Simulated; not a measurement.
**NiO₂ (C2/m) under several functionals**

Plane-wave DFT with scalar-relativistic PAW potentials. The same structure was relaxed (cell and atoms, symmetry kept) in separate runs at each level; U_eff on d shells: Ni 6.2 eV. No run with spin ends with moments.

```csv
level,cutoff (eV),k mesh,V (Å³/atom),a (Å),b (Å),c (Å),β (°),gap (eV),B0 (GPa)
PBE+U+D3(BJ),420,12×12×6,10.252,4.863,2.808,4.784,109.643,1.33,34
r2SCAN,500,12×12×6,10.264,4.809,2.777,4.879,109.026,1.48,22
PBEsol,420,12×12×6,10.865,4.823,2.785,5.110,108.230,1.04,4
```

Where does PBE+D3(BJ) (420 eV, k mesh 12×12×6) fall?

V (Å³/atom) 10.241, a (Å) 4.873, b (Å) 2.814, c (Å) 4.761, β (°) 109.740, gap (eV) 0.94, B0 (GPa) 35. Its volume is the smallest of the set. B0 goes from 34.9 to 4.4 GPa as the volume grows by 6.1 %; on one curve with B' = 20.1 the volume alone, B ∝ V^(−B'), would give 10.6 GPa, and the rest of the difference is the functional's own stiffness. Each gap belongs to its own cell, so it mixes the functional's effect with that of the volume; gaps are the least found on the k mesh or on a band path. Within 0.1 Å every cell has the higher symmetry R-3m; the small distortion left is soft and within what mesh and stopping thresholds leave open.

Run times: 26 of the runs behind this (inputs of 3 atoms) took 27 s to 7.3 min of wall time each (median 55 s), on 1 to 2 threads of various Intel Xeon processors (where recorded). Some hosts were shared with other jobs. The program was a development build.
